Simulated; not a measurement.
# What is wrong with this input? (MoC)

Intended: MoC, PBE, plane waves and PAW. The input:

```yaml
crystal:
  lattice:
    - [2.9119914325, 0.0, 0.0]
    - [-1.4559957163, 2.5218585562, 0.0]
    - [0.0, 0.0, 2.82037804]
  atoms:
    - { symbol: Mo, position: [0.0, 0.0, 0.0] }
    - { symbol: C, position: [0.3333333333, 0.6666666667, 0.5] }
basis:
  ecutwfc: 420
kpoints:
  mp_grid: { grid: [18, 18, 14] }
hamiltonian:
  xc: optb88
scf:
  occupations: { method: gaussian, width: 0.1 }
output:
  forces: true
  stress: true
  eigenvalues: true
```

Output, shortened:

```text
Error: YAML parse error: error: line 14 column 7: hamiltonian.xc: unknown variant `optb88`, expected one of `lda`, `lda-pw`, `pw92`, `pbe`, `pbesol`, `rpbe`, `revpbe`, `blyp`, `pbe0`, `revpbe0`, `b3lyp`, `b3lyp5`, `hse06`, `wpbeh`, `hiss`, `lc_wpbe`, `cam_b3lyp`, `hf`, `r2scan`, `r2scanh`, `r2scan0`, `r2scan50`
  --> <input>:14:7
   |
12 |   mp_grid: { grid: [18, 18, 14] }
13 | hamiltonian:
14 |   xc: optb88
   |       ^ hamiltonian.xc: unknown variant `optb88`, expected one of `lda`, `lda-pw`, `pw92`, `pbe`, `pbesol`, `rpbe`, `revpbe`, `blyp`, `pbe0`, `revpbe0`, `b3lyp`, `b3lyp5`, `hse06`, `wpbeh`, `hiss`, `lc_wpbe`, `cam_b3lyp`, `hf`, `r2scan`, `r2scanh`, `r2scan0`, `r2scan50`
15 | scf:
16 |   occupations: { method: gaussian, width: 0.1 }
   |
```

**Question.** Name the fault and the cure.

**Answer.** The fault is a functional's name that the program doesn't know. The name isn't in the program's list. The cure is a listed name.

Fix:

```diff
 hamiltonian:
-  xc: optb88
+  xc: pbe
```

Result of the mended run: a pressure of 1.53 GPa, no gap.